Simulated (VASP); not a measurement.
# TiNi (P2_1/m) in VASP: notebook

The runs below take TiNi through single point, relaxation of cell and atoms, with PBEsol.

All numbers are computed with VASP 6.6.1; they aren't measurements. Logs are shortened: lines on timing, memory, paths and dates and some standing lists are left out, and cuts for length are marked.

### 1 The structure

The structure is monoclinic, space group P2_1/m (No. 11). The conventional cell has a = 2.892 Å, b = 3.979 Å, c = 4.717 Å, α = 90.00°, β = 102.00°, γ = 90.00°. Ti (site symmetry m) has 7 Ni at 2.50 to 2.58 Å as nearest neighbours. Ni (site symmetry m) has 7 Ti at 2.50 to 2.58 Å and 2 Ni at 2.54 Å as nearest neighbours.

### 2 Single point, PBEsol

Input file INCAR:

```
PREC     = Accurate       # precision mode
ENCUT    = 520            # plane-wave cutoff, eV
EDIFF    = 1E-6           # SCF threshold, eV
ISMEAR   = 0              # smearing method
SIGMA    = 0.1            # smearing width, eV
LREAL    = False          # projectors in reciprocal space
LASPH    = True           # aspherical terms in the spheres
NELM     = 100            # most SCF steps
ALGO     = Fast           # electronic algorithm
ISIF     = 2              # what is computed and relaxed
LWAVE    = False          # write WAVECAR
LCHARG   = False          # write CHGCAR
GGA      = PS             # functional
NBANDS   = 30             # bands
```

Input file KPOINTS:

```
Automatic mesh
0
Gamma
  14 10 10
```

Input file POSCAR:

```
TiNi
1.0
    2.8906909349      0.0000000000     -0.0999233155
    0.0000000000      3.9787308753      0.0000000000
   -0.8207010276      0.0000000000      4.6446884235
Ti Ni
2 2
Direct
    0.3883138828      0.7500000000      0.7155905549
    0.6116861172      0.2500000000      0.2844094451
    0.0619162612      0.7500000000      0.1707656975
    0.9380837388      0.2500000000      0.8292343025
```

Potentials or basis: VASP PAW PBE potentials, release 64 (Ti_sv, Ni).

Command:

```sh
cat potpaw_PBE.64/Ti_sv/POTCAR potpaw_PBE.64/Ni/POTCAR > POTCAR
mpirun -np 1 vasp_std > vasp.out
```

OUTCAR:

```text
PREC = Accurate
   ENCUT = 520
   EDIFF = 1E-6
   ISMEAR = 0
   LREAL = False
   LASPH = True
   NELM = 100
   ISIF = 2
   GGA = PS

 ion  position               nearest neighbor table
   1  0.388  0.750  0.716-   4 2.50   4 2.50   3 2.52   4 2.53   4 2.53   3 2.55   3 2.58
   2  0.612  0.250  0.284-   3 2.50   3 2.50   4 2.52   3 2.53   3 2.53   4 2.55   4 2.58
   3  0.062  0.750  0.171-   2 2.50   2 2.50   1 2.52   2 2.53   2 2.53   4 2.54   4 2.54   1 2.55
                             1 2.58
   4  0.938  0.250  0.829-   1 2.50   1 2.50   2 2.52   1 2.53   1 2.53   3 2.54   3 2.54   2 2.55
                             2 2.58

  LATTYP: Found a simple monoclinic cell.
 ALAT       =     2.8924174578
 B/A-ratio  =     1.3755728325
 C/A-ratio  =     1.6306908597
 COS(beta)  =    -0.2079170351

  Lattice vectors:

 A1 = (   2.8906909349,   0.0000000000,  -0.0999233155)
 A2 = (   0.0000000000,   3.9787308753,   0.0000000000)
 A3 = (  -0.8207010276,   0.0000000000,   4.6446884235)

Analysis of symmetry for initial positions (statically):
=====================================================================
 Subroutine PRICEL returns:
 Original cell was already a primitive cell.

 Routine SETGRP: Setting up the symmetry group for a
 simple monoclinic supercell.

 Subroutine GETGRP returns: Found  4 space group operations
 (whereof  2 operations were pure point group operations)
 out of a pool of  4 trial point group operations.

The static configuration has the point symmetry S_2 .
 The point group associated with its full space group is C_2h.

Analysis of symmetry for dynamics (positions and initial velocities):
=====================================================================
 Subroutine PRICEL returns:
 Original cell was already a primitive cell.

 Routine SETGRP: Setting up the symmetry group for a
 simple monoclinic supercell.

 Subroutine GETGRP returns: Found  4 space group operations
 (whereof  2 operations were pure point group operations)
 out of a pool of  4 trial point group operations.

The dynamic configuration has the point symmetry S_2 .
 The point group associated with its full space group is C_2h.

 Subroutine INISYM returns: Found  4 space group operations
 (whereof  2 operations are pure point group operations),
 and found     1 'primitive' translations

----------------------------------------------------------------------------------------
[... 97 lines left out ...]
   EDIFF  = 0.1E-05   stopping-criterion for ELM
   LREAL  =      F    real-space projection
   EDIFFG = 0.1E-04   stopping-criterion for IOM
   NSW    =      0    number of steps for IOM
   IBRION =     -1    ionic relax: 0-MD 1-quasi-New 2-CG
   NFREE  =      0    steps in history (QN), initial steepest desc. (CG)
   ISIF   =      2    stress and relaxation
   ISYM   =      2    0-nonsym 1-usesym 2-fastsym
   POTIM  = 0.5000    time-step for ionic-motion
   TEBEG  =    0.0;   TEEND  =   0.0 temperature during run
   PSTRESS=    0.0 pullay stress
   NELECT =      44.0000    total number of electrons
   NUPDOWN=      -1.0000    fix difference up-down
   EMIN   =  10.00;   EMAX   =-10.00  energy-range for DOS
   EFERMI =   0.00;   METHOD = LEGACY
   ISMEAR =     0;   SIGMA  =   0.10  broadening in eV -4-tet -1-fermi 0-gaus
   EFERMI_NEDOS =   21; number of points for ismear=-14 and -15
   IALGO  =     68    algorithm
   IMIX   =      4    mixing-type and parameters
     AMIX     =   0.40;   BMIX     =  1.00
     AMIX_MAG =   1.60;   BMIX_MAG =  1.00
  volume/ion in A,a.u.               =      13.27        89.57
  Fermi-wavevector in a.u.,A,eV,Ry     =   1.537724  2.905877 32.172267  2.364595
  Thomas-Fermi vector in A             =   2.644193
   LORBIT       =      0    0 simple, 1 ext, 2 COOP (PROOUT), +10 PAW based schemes
   GGA     = PS    functional components
   LHFCALC =     F    Hartree Fock is set to
   AEXX    =    0.0000 exact exchange contribution
   IVDW    =     0    specifies the selected vdW correction
   LEPSILON=     F    determine dielectric tensor
   LRPA    =     F    only Hartree local field effects (RPA)
 non-spin polarized calculation
 RMM-DIIS sequential band-by-band and
 Gauss-broadening in eV      SIGMA  =   0.10
  energy-cutoff  :      520.00
  volume of cell :       53.09
 maximum number of plane-waves:      1445
 NGX is ok and might be reduce to    24
   NGX = 11   NGY = 15   NGZ = 17

 number of electron      43.9999976 magnetization

 Free energy of the ion-electron system (eV)
  ---------------------------------------------------
  ext. energy  EPLUGINS =         0.00000000
  ---------------------------------------------------
  free energy    TOTEN  =       -30.59961977 eV

  energy without entropy =      -30.58642543  energy(sigma->0) =      -30.59302260

 E-fermi :   9.4328     XC(G=0): -12.6607

 val. band max:        9.4320717200   @ k =   0.1429   0.0000   0.1000
 cond. band min:       9.4336042240   @ k =   0.0714   0.1000   0.0000
 fundamental gap:      0.0015325040
 Fermi energy:         9.4327592977

 k-point     1 :       0.0000    0.0000    0.0000
  band No.  band energies     occupation
      1     -47.3647      2.00000
      2     -47.3206      2.00000
      3     -23.7881      2.00000
      4     -23.7560      2.00000
      5     -23.6293      2.00000
      6     -23.5603      2.00000
[... 781 lines left out ...]
     29      12.7135      0.00000
     30      13.6232      0.00000

 [... further k-points ...]

------------------------ aborting loop because EDIFF is reached ----------------------------------------

  FORCE on cell =-STRESS in cart. coord.  units (eV):
  Direction    XX          YY          ZZ          XY          YZ          ZX
  --------------------------------------------------------------------------------------
  -------------------------------------------------------------------------------------
  Total       -0.0244820     -0.0230725     -0.0593316      0.0000000      0.0000000      0.0051887
  in kB       -0.7387810     -0.6962474     -1.7904195      0.0000000      0.0000000      0.1565778
  external PRESSURE =      -1.0751493 kB  Pullay stress =       0.0000000 kB

 VOLUME and BASIS-vectors are now :
 -----------------------------------------------------------------------------
  energy-cutoff  :      520.00
  volume of cell :       53.09
      direct lattice vectors                 reciprocal lattice vectors
     2.890690935  0.000000000 -0.099923315     0.348064003  0.000000000  0.061501754
     0.000000000  3.978730875  0.000000000     0.000000000  0.251336426  0.000000000
    -0.820701028  0.000000000  4.644688423     0.007488061  0.000000000  0.216622810

 POSITION                                       TOTAL-FORCE (eV/Angst)
 -----------------------------------------------------------------------------------
      0.53521      2.98405      3.28489        -0.002348      0.000000     -0.000332
      1.53478      0.99468      1.25987         0.002348     -0.000000      0.000332
      0.03883      2.98405      0.78697         0.000798     -0.000000     -0.001350
      2.03116      0.99468      3.75780        -0.000798     -0.000000      0.001350
 -----------------------------------------------------------------------------------
    total drift:                               -0.000000     -0.000000      0.000000

  FREE ENERGIE OF THE ION-ELECTRON SYSTEM (eV)
  ---------------------------------------------------
  free  energy   TOTEN  =       -30.5996197664 eV

  energy  without entropy=      -30.5864254348  energy(sigma->0) =      -30.59302260
```

It took 13 min on 1 thread of Intel Xeon 6975P-C (Granite Rapids), shared host; peak memory 0.64 GiB.

What came out:

```yaml
Free_energy: -30.5996 eV
Pressure: -0.1 GPa
Band_gap_on_the_k_mesh: none (metal or under the smearing width)
```

Forces in eV/Å, atoms in the order of the input:
```
Ti  -0.002  0.000  0.000
Ti   0.002  0.000  0.000
Ni   0.001  0.000 -0.001
Ni  -0.001  0.000  0.001
```

Caveat: the PAW data sets were made with another functional, which shifts forces and pressure a little.

### 3 Single point, PBEsol

This run uses another cell than the first one, of 13.22 Å³/atom, 0.996 times its volume.

Input file INCAR:

```
ALGO = Fast
EDIFF = 1E-6
ENCUT = 520
GGA = PS
ISIF = 2
ISMEAR = 0
LASPH = True
LCHARG = False
LREAL = False
LWAVE = False
NBANDS = 30
NELM = 100
PREC = Accurate
SIGMA = 0.1
```

Input file KPOINTS:

```
k-points
0
Gamma
  8 6 4
```

Input file POSCAR:

```
TiNi
1.0
    2.8529348547      0.0000000000     -0.0553370449
    0.0000000000      4.0152907830      0.0000000000
   -0.7388416940      0.0000000000      4.6302197794
Ti Ni
2 2
Direct
    0.3974026094      0.7500000000      0.7139381553
    0.6025973906      0.2500000000      0.2860618447
    0.0516008581      0.7500000000      0.1717143449
    0.9483991419      0.2500000000      0.8282856551
```

Potentials or basis: VASP PAW PBE potentials, release 64 (Ti_sv, Ni).

Command:

```sh
cat potpaw_PBE.64/Ti_sv/POTCAR potpaw_PBE.64/Ni/POTCAR > POTCAR
mpirun -np 1 vasp_std > vasp.out
```

Run time: 1.8 min. Hardware: 1 thread of Intel Xeon 6975P-C (Granite Rapids), shared host; peak memory 0.23 GiB.

Results (log left out):

- Free energy: -30.6044 eV
- Pressure: -0.2 GPa
- Largest force: 0.040 eV/Å
- Band gap on the k mesh: none (metal or under the smearing width)

Forces in eV/Å, atoms in the order of the input:
```
Ti   0.014  0.000  0.023
Ti  -0.014  0.000 -0.023
Ni   0.010  0.000 -0.039
Ni  -0.010  0.000  0.039
```

Stress tensor (GPa, compression positive):
```
 0.26  0.00 -0.06
 0.00 -0.38  0.00
-0.06  0.00 -0.48
```

Levels at points of the mesh, in eV from the Fermi level:
```
           k point  band 20  band 21  band 22  band 23  band 24  band 25
(0.00, 0.00, 0.00)    -1.65    -0.56     0.10     0.35     0.37     1.45
(0.50, 0.00, 0.00)    -1.27    -1.24    -0.61    -0.16     0.45     1.02
(0.00, 0.50, 0.00)    -1.69    -0.72    -0.72     0.48     0.48     1.12
(0.50, 0.50, 0.00)    -0.94    -0.53    -0.53    -0.28    -0.28     0.89
(0.00, 0.00, 0.50)    -1.77    -0.83     0.09     0.09     0.48     0.57
(0.50, 0.00, 0.50)    -1.23    -0.89    -0.42    -0.05     0.73     1.27
(0.00, 0.50, 0.50)    -1.73    -1.23    -1.23     0.12     0.12     1.33
(0.50, 0.50, 0.50)    -0.75     0.04     0.04     0.38     0.38     0.65
```

Caveat: the PAW data sets were made with another functional, which shifts forces and pressure a little. Spin polarisation is off, so any magnetic state and its effect on volume and gap are missing.

### 4 Relaxation of cell and atoms, PBEsol

This run uses another cell than the first one, of 13.69 Å³/atom, 1.031 times its volume.

Input file INCAR:

```
SYSTEM = TiNi
ALGO = Fast
EDIFF = 1E-6
EDIFFG = -0.05
ENCUT = 600
GGA = PS
IBRION = 2
ISIF = 3
ISMEAR = 0
LASPH = .TRUE.
LCHARG = .FALSE.
LREAL = .FALSE.
LWAVE = .FALSE.
NELM = 100
NSW = 100
PREC = Accurate
SIGMA = 0.1
```

Input file KPOINTS:

```
k-points
0
G
  8 6 4
  0 0 0
```

Input file POSCAR:

```
TiNi
1.0
    2.8840018728      0.0000000000      0.0000000000
    0.0000000000      4.1100000000      0.0000000000
   -0.6573051904      0.0000000000      4.6184602290
Ti Ni
2 2
Direct
    0.4390000000      0.7500000000      0.7330000000
    0.5610000000      0.2500000000      0.2670000000
    0.0340000000      0.7500000000      0.1700000000
    0.9660000000      0.2500000000      0.8300000000
```

Command:

```sh
cat potpaw_PBE.64/Ti_sv/POTCAR potpaw_PBE.64/Ni/POTCAR > POTCAR
mpirun -np 1 vasp_std > vasp.out
```

Wall time 28 min (1 thread of Intel Xeon 6975P-C (Granite Rapids), shared host); peak memory 0.29 GiB.

Results (log left out):

- Free energy: -30.5997 eV
- Relaxed volume: 13.14 Å³/atom
- Relaxed cell: a = 2.831 Å, b = 4.048 Å, c = 4.630 Å, α = 90.00°, β = 97.78°, γ = 90.00°
- Space group after relaxing (to 0.05 Å): P2_1/m (No. 11)
- Energy gained by relaxing: 24.4 meV/atom
- Ionic steps: 12
- Pressure after relaxing: 0.0 GPa
- Largest force after relaxing: 0.036 eV/Å
- Band gap on the k mesh: none (metal or under the smearing width)

Forces on the atoms (eV/Å):
```
Ti  -0.030  0.000  0.010
Ti   0.030  0.000 -0.010
Ni   0.028  0.000 -0.023
Ni  -0.028  0.000  0.023
```

Stress tensor (GPa, compression positive):
```
 0.08  0.00 -0.19
 0.00 -0.07  0.00
-0.19  0.00  0.04
```

The path:
```csv
step,energy change (eV),largest force (eV/Å),pressure (GPa),volume (Å³)
1,0.0000,0.6349,-4.04,54.74
2,-0.0560,0.5620,3.40,52.05
3,-0.0570,0.5759,2.55,52.31
4,-0.0886,0.1209,0.52,52.50
5,-0.0888,0.1168,0.44,52.51
6,-0.0921,0.0944,-0.40,52.78
7,-0.0925,0.0835,-1.15,52.98
8,-0.0940,0.0839,-0.75,52.84
9,-0.0937,0.0948,-0.10,52.63
10,-0.0958,0.0820,0.05,52.58
11,-0.0970,0.0363,0.54,52.42
12,-0.0976,0.0365,0.02,52.56
```

Final structure:
```
Ti Ni
1.0
     2.83088    0.00000    0.00600
     0.00000    4.04769    0.00000
    -0.63636    0.00000    4.58573
Ti Ni
2 2
Direct
  0.41754 0.75000 0.71515
  0.58246 0.25000 0.28485
  0.03666 0.75000 0.17394
  0.96334 0.25000 0.82606
```

Levels at points of the mesh, in eV from the Fermi level:
| k point | band 19 | band 20 | band 21 | band 22 | band 23 | band 24 | band 25 | band 26 |
| --- | --- | --- | --- | --- | --- | --- | --- | --- |
| (0.00, 0.00, 0.00) | -1.62 | -1.48 | -0.49 | 0.15 | 0.26 | 0.33 | 1.31 | 2.24 |
| (0.50, 0.00, 0.00) | -1.68 | -1.31 | -1.22 | -0.74 | -0.15 | 0.32 | 0.92 | 1.30 |
| (0.00, 0.50, 0.00) | -1.70 | -1.70 | -0.69 | -0.69 | 0.54 | 0.54 | 1.05 | 1.05 |
| (0.50, 0.50, 0.00) | -0.98 | -0.98 | -0.53 | -0.53 | -0.34 | -0.34 | 0.97 | 0.97 |
| (0.00, 0.00, 0.50) | -1.80 | -1.74 | -0.84 | 0.11 | 0.15 | 0.32 | 0.49 | 1.44 |
| (0.50, 0.00, 0.50) | -1.56 | -1.12 | -0.82 | -0.39 | -0.21 | 0.71 | 1.32 | 1.68 |
| (0.00, 0.50, 0.50) | -1.69 | -1.69 | -1.21 | -1.21 | -0.04 | -0.04 | 1.26 | 1.27 |
| (0.50, 0.50, 0.50) | -0.68 | -0.68 | 0.22 | 0.22 | 0.52 | 0.52 | 0.78 | 0.78 |

Caveat: the PAW data sets were made with another functional, which shifts forces and pressure a little; the relaxation stopped at a loose force limit of 0.05 eV/Å, so its end isn't a converged minimum. Spin polarisation is off, so any magnetic state and its effect on volume and gap are missing.

(Continued in part 2 of 2.)
